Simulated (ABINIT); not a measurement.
## SnS2 (Berndtite-2T) in ABINIT: the effect of functional

The system is SnS2 (Berndtite-2T).

```
Sn S
1.0
     3.63900    0.00000    0.00000
    -1.81950    3.15147    0.00000
     0.00000    0.00000    5.86800
Sn S
1 2
Cartesian
  0.0000 0.0000 0.0000
  1.8195 1.0505 4.4010
  0.0000 2.1010 1.4670
```

Alike in all runs:

- Program: ABINIT 10.8.3 (patched build)
- Task: single point
- Potentials or basis: JTH PAW PBE v2.0
- Cutoff: 707 eV
- k mesh: 8 × 8 × 5
- Occupations: fermi-dirac, width 0.05 eV
- Spin: no spin polarisation

```tsv
functional	gap on the mesh (eV)	pressure (GPa)
LDA	1.28	-0.8
PBEsol	1.37	1.0
RPBE	1.55	6.1
BLYP	1.44	8.6
AM05	1.41	1.3
revPBE	1.53	5.6
PW91	?	?
WC	1.36	1.2
```

Question: What does the run with functional PW91 give?

Answer: gap on the mesh 1.44 eV; pressure 4.1 GPa.

Caveats: the PAW data sets were made with another functional, which shifts forces and pressure a little; spin-orbit coupling is left out, which moves the levels of the heavy elements; an odd mesh through Γ misses points on the zone boundary, where band edges often lie; this functional lacks dispersion, which binds the layers, so the pressure and a relaxed spacing across them are unreliable (some runs).

Runs at the PBE level aren't shown here.

Time and hardware: 8 timed runs behind this (inputs of 3 atoms) needed 49 to 62 s of wall time each (median 56 s), on one thread of Arm Neoverse V2. For example: LDA single point, 49 s; RPBE single point, 55 s; AM05 single point, 61 s; PW91 single point, 62 s. The times give a sense of scale, and aren't a controlled comparison. The hosts were shared, so the times are rough.
